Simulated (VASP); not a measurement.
Set up this calculation in VASP 6.6.1, as the native input.

```yaml
Task: single point
Functional: PBE
Potentials_or_basis: VASP PAW PBE potentials, release 64 (Zr_sv, Sn_d, Te)
Cutoff: 520 eV
k_mesh: 10 × 10 × 4
Occupations: gaussian, width 0.1 eV
Spin: no spin polarisation
Dipole_correction: no
Further_INCAR_settings: ALGO = Fast; EDIFF = 1e-06; NBANDS = 41
```

The structure of ZrSnTe lies in POSCAR:

```
ZrSnTe
1.0
    4.1038691173      0.0000000000      0.0000000000
    0.0000000000      4.1038691173      0.0000000000
    0.0000000000      0.0000000000      8.8001200836
Zr Sn Te
2 2 2
Direct
    0.5000000000      0.0000000000      0.2643106239
    0.0000000000      0.5000000000      0.7356893761
    0.0000000000      0.0000000000      0.0000000000
    0.5000000000      0.5000000000      0.0000000000
    0.5000000000      0.0000000000      0.6189642862
    0.0000000000      0.5000000000      0.3810357138
```

The cell comes from a database or a generator and needn't be the stable form of this composition.

The input as run:

INCAR

```
PREC = Accurate
ENCUT = 520
EDIFF = 1E-6
ISMEAR = 0
SIGMA = 0.1
LREAL = False
LASPH = True
NELM = 100
ALGO = Fast
ISIF = 2
LWAVE = False
LCHARG = False
GGA = PE
NBANDS = 41
```

KPOINTS

```
regular mesh
0
Gamma
  10 10 4
```

Potentials or basis: VASP PAW PBE potentials, release 64 (Zr_sv, Sn_d, Te).

Command:

```console
$ cat potpaw_PBE.64/Zr_sv/POTCAR potpaw_PBE.64/Sn_d/POTCAR potpaw_PBE.64/Te/POTCAR > POTCAR
$ mpirun -np 1 vasp_std > vasp.out
```

Results of the run:

```json
{
 "Pressure": "0.0 GPa",
 "Largest force": "0.016 eV/Å",
 "Band gap on the k mesh": "none (metal or under the smearing width)"
}
```

It took 19 min on 1 thread of Intel(R) Xeon(R) Platinum 8559C (Emerald Rapids), on a shared host, peak memory 0.51 GiB.
